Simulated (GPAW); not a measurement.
Here is a GPAW 26.7.0 calculation.

run.py

```python
from ase import Atoms
from ase.calculators.mixing import SumCalculator
from ase.filters import FrechetCellFilter
from ase.io import write
from ase.optimize import BFGS
from dftd3.ase import DFTD3
from gpaw import GPAW, PW, setup_paths

setup_paths.insert(0, '.')

atoms = Atoms(['Nb', 'Sr', 'O', 'O', 'O'],
              cell=[[4.0696897567, 0.0, 0.0],
                    [0.0, 4.0696897567, 0.0],
                    [0.0, 0.0, 4.0696897567]],
              scaled_positions=[[0.0, 0.0, 0.0],
                                [0.5, 0.5, 0.5],
                                [0.5, 0.0, 0.0],
                                [0.0, 0.0, 0.5],
                                [0.0, 0.5, 0.0]],
              pbc=True)

calc = GPAW(mode=PW(800),
            xc='PBEsol',
            kpts={'size': (6, 6, 6), 'gamma': True},
            occupations={'name': 'fermi-dirac', 'width': 0.05},
            nbands=37,
            convergence={'density': 1e-05, 'forces': 0.0001},
            maxiter=150,
            txt='gpaw.txt')
atoms.calc = SumCalculator([calc, DFTD3(damping='d3bj', params_tweaks=dict(method='pbesol', atm=True))])
opt = BFGS(FrechetCellFilter(atoms), trajectory='relax.traj', logfile='-')
done = opt.run(fmax=0.02, steps=60)
calc.write('gs.gpw')
write('result.traj', atoms)
print('Converged:', done)
print('Cell:', atoms.cell.cellpar().round(4))
print('Volume:', round(atoms.get_volume(), 4))
print(atoms.get_scaled_positions().round(5))
```

Potentials or basis: PAW data sets generated in the run's folder for this functional, pw.

The run is started by

```sh
$ gpaw-setup -f PBEsol Nb O Sr
$ OMP_NUM_THREADS=1 python run.py
```

**Question.** Estimate the band gap on the k mesh.

**Answer.** None (metal or under the smearing width).

**Question.** What does it give for the space group after relaxing (to 0.05 Å)?

**Answer.** Pm-3m (No. 221).

Step by step:
```tsv
step	energy change (eV)	largest force (eV/Å)	pressure (GPa)	volume (Å³)
1	0.0000	0.0000	-10.13	67.40
2	-0.0290	0.0000	-9.01	66.91
3	-0.1252	0.0000	0.75	63.31
4	-0.1260	0.0000	-0.05	63.56
```

Caveat: the real-space grid changes only in steps as the cell moves; an odd number of electrons without spin polarisation forces a metal; a magnetic or distorted state may lie lower; pairwise dispersion overbinds metals, which lowers pressure and volume.

The GPAW run behind this (5 atoms in its input) took 2.4 min of wall time on one thread of Arm Neoverse V2. The host was shared with other jobs.
